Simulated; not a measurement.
# BeTe (F-43m): band gap by G0W0 on HSE06

How far does one-shot GW move the HSE06 gap of BeTe (F-43m)?

Method: HSE06, then G0W0 on it, plane waves, PAW, in the unnamed code.

**What was measured.**

- Gap 2.8 eV: absolute (indirect, Gamma to X) gap, second literature value; film (quoted from earlier experiment) (quoted in “The band structure of BeTe - a combined experimental and theoretical study”, 1997, arxiv:cond-mat/9712266).

- Gap 2.7 eV: absolute (indirect, Gamma to X) gap; bulk crystal (quoted from earlier experiment) (quoted in “The band structure of BeTe - a combined experimental and theoretical study”, 1997, arxiv:cond-mat/9712266).

## Step 1: Set-up

The structure is cubic, space group F-43m (No. 216). Conventional cell: a = 5.663 Å, b = 5.663 Å, c = 5.663 Å, α = 90.00°, β = 90.00°, γ = 90.00°. Nearest to Be lie 4 Te at 2.45 Å. Nearest to Te lie 4 Be at 2.45 Å. Farther neighbours and most contacts between anions are not listed.

The cell and positions are those that the Materials Project relaxed with its own functionals (PBE, PBE+U or r2SCAN), kept fixed. Spin-orbit coupling is left out unless a step names it.

The logs state that the PAW files were generated under PBE.

## Step 2: HSE06 levels on the mesh and at listed points

HSE06 mixes in a quarter of exact exchange at short range.

This step: DFT, HSE06, plane waves, PAW; PAW set soft_1.

input.yaml

```yaml
crystal:
  lattice:
    - [0.0, 2.8314587876, 2.8314587876]
    - [2.8314587876, 0.0, 2.8314587876]
    - [2.8314587876, 2.8314587876, 0.0]
  atoms:
    - { symbol: Be, position: [0.0, 0.0, 0.0] }
    - { symbol: Te, position: [0.75, 0.75, 0.75] }
kpoints:
  mp_grid: { grid: [4, 4, 4] }
  band_path:
    path:
      - [0.0, 0.0, 0.0]
      - [-0.5, -0.5, 0.0]
      - [-0.375, -0.375, 0.25]
      - [-0.375, 0.0, 0.375]
      - [0.0, 0.0, 0.5]
      - [-0.5, -0.25, 0.25]
    npoints: 1
hamiltonian:
  xc: hse06
  pseudopotentials: { kind: paw, paw: { folder: soft_1 } }
scf:
  occupations: { method: fixed }
  n_extra_bands: 4
output:
  eigenvalues: true
```

Started as:

```console
dft run input.yaml --threads 3 --pin off --max-ram 92160MiB --backend cuda --events-out ev --progress --plain --runs-dir out --devices 1 --max-vram 13GiB
```

Numbers of over 12 decimals in the logs are rounded to 6 here.

Log:

```text
scf.n_extra_bands = 4 over 9 filled bands (N_el = 18.0): the run solves 13 bands
GPUs: using 1 of 1 available (devices: 1).
Engine: dft, x86_64-unknown-linux-gnu
Pseudopotentials: kind: paw
Pseudopotential: Be, paw, valence charge 2, recommended cutoff 420 eV (normal), soft_1/Be.paw
Pseudopotential: Te, paw, valence charge 16, recommended cutoff 420 eV (normal), soft_1/Te.paw
Functional definition: HSE06
  parameter a = 0.25
  parameter omega = 0.11/bohr
  exchange = pbe_x - a*pbe_x_sr(omega) + a*exact_x_sr(omega)
  correlation = pbe_c
davidson cushion auto → on  (no smearing: the cushion is to keep the highest requested band from converging to the state above it; pin scf.eigensolver.cushion to override)
device memory: the entry about to start is reckoned to put 0.8 GiB on a device that reports 38.5 GiB free (of which the cap on the GPU budget leaves the run 13.0 GiB)
GPU FFT provider: cuFFT
GPU libraries: cuBLAS 13.8.2, cuFFT 12.4.0, cuSOLVER 12.3.4
Crystal: 2 atoms, lattice volume = 45.401 Å³
Basis set: ecut = 420 eV, 893 PW (Γ)
Bands: 13, of which v1, the nominal top of the filled ones, is band 9 counted from 1 (8 counted from 0)
Symmetry: 24 space group operations
Space group: F-43m (ITA 216), of the structure as read, at distance tolerance 3.6e-5 Å
k-points: 8 of 64 (time reversal used)
Non-local potential: Be, projectors of the file, l = 0: 2, l = 1: 2, l = 2: 1
Non-local potential: Te, projectors of the file, l = 0: 2, l = 1: 2, l = 2: 2, l = 3: 1
PAW form: soft (Blöchl's): semilocal exchange-correlation on the pseudo side does not see the compensation charge
PAW frozen core: Be, regenerated for the run's functional, and the local potential with it (the file was generated under x = pbe(κ = 0.804, μ = 0.219515), c = pbe(β = 0.066725))
PAW frozen core: Te, regenerated for the run's functional, and the local potential with it (the file was generated under x = pbe(κ = 0.804, μ = 0.219515), c = pbe(β = 0.066725))
PAW one-centre angular grid: Be, 110 points (default); XC on 64 Gauss nodes
PAW one-centre angular grid: Te, 590 points (default); XC on 64 Gauss nodes
Initial density: superposition of atomic densities (chi_scale 0.1, normalization cell, long waves kept (reshape's long-wave potential 0.00 eV rms))
Initial wavefunctions: pseudopotential atomic-orbital guess
GPU buffer pool allocated for 19683 grid points (all kernels)
GPU transforms: local potential and band sums: pruned to the plane-wave sphere, on 25×27×27
Functional: x = pbe(κ = 0.804, μ = 0.219515), c = pbe(β = 0.066725), warm-up for x = pbe(κ = 0.804, μ = 0.219515) + 0.25 (exact − pbe) at short range (hse, ω = 0.207870 Å⁻¹), c = pbe(β = 0.066725); HSE06 as pw.x's `hse` composes it (authors' and Libxc's form: `xc: wpbeh`)
SCF iter   1: F=—  HF=-7073.569654 eV  |F-HF|=—  |Δ(HF+E_count)|=         —  Δρ=3.13e-2  dr2=5.18e-1  ethr=1.00e-1  ⟨swp⟩=5.9  Hψ=384  notcnv=0
preconditioner: auto → none  [insulator: Δε(μ)=2.011 eV  Ē_g=10.083 eV  n_scr=14 (ndim 8)  ℏωp=15.6 eV  f_vac=0.000]
SCF iter   2: F=—  HF=-7073.464611 eV  |F-HF|=—  |Δ(HF+E_count)|=   1.05e-1  Δρ=1.25e-2  dr2=6.18e-2  ethr=2.88e-3  ⟨swp⟩=3.4  Hψ=278  notcnv=0
iter 3 solved again at ethr=1.89e-5 eV; its pass at ethr=3.44e-4 eV (dr2=3.40e-3 eV) is discarded
SCF iter   3: F=—  HF=-7073.463108 eV  |F-HF|=—  |Δ(HF+E_count)|=   1.50e-3  Δρ=3.11e-3  dr2=3.35e-3  ethr=1.89e-5  ⟨swp⟩=3.1  Hψ=525  notcnv=0
SCF iter   4: F=-7073.462938 eV  HF=-7073.462896 eV  |F-HF|=4.24e-5  |Δ(HF+E_count)|=   2.12e-4  Δρ=8.27e-4  dr2=2.05e-4  ethr=1.86e-5  ⟨swp⟩=3.0  Hψ=285  notcnv=0
SCF 1 stopped early in 4 iterations: F = -7073.462938 eV  dr2 = 2.05e-4
  greatest PAW one-centre occupation: 0.998 electrons in one spin orbital (limit 2), on the Te atom at site 1 (counted from 0), in its partial waves of l = 2
device memory: the entry about to start is reckoned to put 1.5 GiB on a device that reports 39.0 GiB free (of which the cap on the GPU budget leaves the run 13.0 GiB)
GPU FFT provider: cuFFT
GPU libraries: cuBLAS 13.8.2, cuFFT 12.4.0, cuSOLVER 12.3.4
Initial density: handed on by an earlier stage of this run
Initial wavefunctions: those handed on with the density
GPU buffer pool allocated for 19683 grid points (all kernels)
GPU transforms: local potential and band sums: pruned to the plane-wave sphere, on 25×27×27
Functional: x = pbe(κ = 0.804, μ = 0.219515) + 0.25 (exact − pbe) at short range (hse, ω = 0.207870 Å⁻¹), c = pbe(β = 0.066725); HSE06 as pw.x's `hse` composes it (authors' and Libxc's form: `xc: wpbeh`)
Exchange kernel: α = 0.2500, screened, ω = 0.2079 Å⁻¹, Wigner–Seitz truncation, v(0) = 1027.0439 eV·Å³, q-mesh 4×4×4, nearest image of the exchange supercell L = 16.02 Å, pair-density grid 15×15×15, without the augmentation charges, whose exchange is taken in its separable form by FFT convolution over the k-point mesh (sized by the pseudopotential files, 24×24×24 at the most), smooth part of the exact exchange by density-matrix convolution in up to 1.15 GiB of GPU memory as planned if the GPU has room (build and FFT work areas not counted)
Frozen-core exchange: fock
SCF iter   1: F=—  HF=-7078.205596 eV  |F-HF|=—  |Δ(HF+E_count)|=         —  Δρ=3.79e-3  dr2=7.32e-3  ethr=1.14e-5  ⟨swp⟩=5.9  Hψ=488  notcnv=0
preconditioner: auto → none  [insulator: Δε(μ)=2.695 eV  Ē_g=11.537 eV  n_scr=14 (ndim 8)  ℏωp=15.6 eV  f_vac=0.010]
SCF iter   2: F=—  HF=-7078.203542 eV  |F-HF|=—  |Δ(HF+E_count)|=   2.05e-3  Δρ=1.18e-3  dr2=5.08e-4  ethr=1.14e-5  ⟨swp⟩=3.0  Hψ=295  notcnv=0
SCF iter   3: F=—  HF=-7078.205948 eV  |F-HF|=—  |Δ(HF+E_count)|=   2.41e-3  Δρ=3.37e-4  dr2=3.21e-5  ethr=1.68e-6  ⟨swp⟩=4.0  Hψ=332  notcnv=0
SCF iter   4: F=—  HF=-7078.205945 eV  |F-HF|=—  |Δ(HF+E_count)|=   3.06e-6  Δρ=3.07e-5  dr2=2.82e-6  ethr=1.51e-7  ⟨swp⟩=3.0  Hψ=273  notcnv=0
SCF iter   5: F=-7078.205970 eV  HF=-7078.205970 eV  |F-HF|=5.05e-8  |Δ(HF+E_count)|=   2.43e-5  Δρ=3.37e-5  dr2=3.66e-7  ethr=2.23e-9  ⟨swp⟩=4.5  Hψ=410  notcnv=0
SCF 2 stopped early in 5 iterations: F = -7078.205970 eV  dr2 = 3.66e-7
hybrid outer 1: dexx = +2.607e-3 eV, tail = 1.06e-5 eV
GPU FFT provider: cuFFT
GPU libraries: cuBLAS 13.8.2, cuFFT 12.4.0, cuSOLVER 12.3.4
GPU buffer pool allocated for 19683 grid points (all kernels)
GPU transforms: local potential and band sums: pruned to the plane-wave sphere, on 25×27×27
Exchange kernel: α = 0.2500, screened, ω = 0.2079 Å⁻¹, Wigner–Seitz truncation, v(0) = 1027.0439 eV·Å³, q-mesh 4×4×4, nearest image of the exchange supercell L = 16.02 Å, pair-density grid 15×15×15, without the augmentation charges, whose exchange is taken in its separable form by FFT convolution over the k-point mesh (sized by the pseudopotential files, 24×24×24 at the most), smooth part of the exact exchange by density-matrix convolution in up to 1.15 GiB of GPU memory as planned if the GPU has room (build and FFT work areas not counted)
Frozen-core exchange: fock
SCF iter   1: F=—  HF=-7078.205964 eV  |F-HF|=—  |Δ(HF+E_count)|=         —  Δρ=2.31e-5  dr2=3.12e-7  ethr=2.95e-7  ⟨swp⟩=2.9  Hψ=259  notcnv=0
preconditioner: auto → none  [insulator: Δε(μ)=2.715 eV  Ē_g=11.528 eV  n_scr=14 (ndim 8)  ℏωp=15.6 eV  f_vac=0.014]
SCF iter   2: F=-7078.205964 eV  HF=-7078.205964 eV  |F-HF|=7.61e-9  |Δ(HF+E_count)|=   6.17e-9  Δρ=1.06e-5  dr2=3.49e-8  ethr=1.35e-9  ⟨swp⟩=4.0  Hψ=339  notcnv=0
SCF 3 converged in 2 iterations: F = -7078.205964 eV  dr2 = 3.49e-8
hybrid outer 2: dexx = +9.988e-8 eV, tail = 8.34e-8 eV, Δε = 1.28e-3 eV (about 2.11e-4 eV left of the loop's levels)
device memory: the entry about to start is reckoned to put 0.3 GiB on a device that reports 45.1 GiB free (of which the cap on the GPU budget leaves the run 13.0 GiB)
NSCF: frozen V_eff on 6 k-points
hybrid SCF converged: 2 outer / 7 inner (+4 warm-up), last move |dexx| = 9.99e-8 eV, tail = 8.34e-8 eV
Stability not checked: this state was not tested for a lower state beside it, because the functional holds exact exchange (a hybrid, or Hartree-Fock), whose exchange loop this test does not read (fock_operator; see scf.lower_state_search)
Free energy (F): -7078.205964 eV
Frozen-core exchange: fock
Harris-Foulkes:  -7078.205964 eV  (|F-HF|=7.61e-9)
Internal energy: -7078.205964 eV  (E = F + TS)
E sigma→0 (E₀):  -7078.205964 eV
Fermi energy:    6.726682 eV
--- Per-component energies (eV) ---
  E_band       = -305.740526
  E_kinetic    = 191.507918
  E_local      = -1750.931028  (includes V_loc(G=0)·N_el)
  E_nonlocal   = 69.971044
  E_hartree    = 872.409884
  E_xc         = -114.286135
  E_vxc        = -97.614808  (∫ρ·V_xc dr)
  E_exx        = -47.943719  (= α·E_x^exact, valence–valence)
  E_paw        = -4717.903535  (= ΣΔE_a)
  E_vpaw       = -367.601932  (= ΣTr[D̂ρ^β])
  E_aug_tail   = 0.000087  (compensation charges beyond the density's cutoff)
  E_ewald      = -1580.841214
  E_core_change = -0.189266  (= ΣΔE_core)
  E_smearing   = -0.000000  (= −TS)
  E_closure    = -0.000000  (closes the sum)
  Σ components = -7078.205964   (vs F -7078.205964, Δ=0.00e0)
--- Band table (eV; the first three rows and the last of 8) ---
  k-point 0: bands = [... 5 lower, -6.6285, 6.7267, 6.7267, 6.7267, 11.2178, 11.2178, 11.2178, 11.4080]
  k-point 1: bands = [... 5 lower, -6.0180, 3.2029, 6.0303, 6.0303, 10.8683, 12.1289, 12.1289, 14.7702]
  k-point 2: bands = [... 5 lower, -5.1443, 0.7537, 5.5354, 5.5354, 10.6007, 12.2208, 12.2208, 15.5481]
  k-point 7: bands = [... 5 lower, -4.5613, 1.7427, 2.8225, 3.3640, 12.8154, 13.2181, 13.3230, 13.8757]
```

Wall time 17 s (1 × NVIDIA H100 80GB HBM3 (shared by 6 runs) with 3 threads of AMD EPYC 7R13 (Zen 3), shared host); peak memory 1 GiB; 12 s of CPU time.

Numbers from this step:

| Property | Result |
| --- | --- |
| gap | 2.715 eV |
| valence top at | Γ |
| conduction bottom at | X |
| least direct gap | 4.491 eV |
| exact-exchange fraction | 0.25 |

Over mesh and listed points the gap is 2.715 eV, from k = Γ to k = (-0.500, -0.500, 0.000). The least direct gap found is 4.491 eV, at k = Γ.

(Part 1 of 2 ends here.)

[Paths, hosts, dates, memory and timing lines, banners, echoed tables and standing remarks are left out of the program output.]

[Logs are printed without paths, hosts, clocks, repeated set-up lines and the standing remarks that a program may print on its own settings, such as how far it seeks lower states.]

[Runs of the session that timed out or met a known fault of the program may be left out.]

[Cells called generated may have been cut or substituted from an entry of the Crystallography Open Database or the Materials Project.]

[Hosts, paths, dates, database ids (printed as entryN), source tags and the programs' standing remarks are cut or masked in the printed files.]

[Where an RPA ε∞ is given, it is that of the G0W0 mesh and is not shown converged in it. Names of k-points follow the symmetry that the program found, which can be lower than the space group named. Band edges on a path are those of the sampled points; other points can move an edge, and change direct to indirect where valleys lie close.]

[Hybrid gaps are those of their k-mesh and are not shown converged in it.]
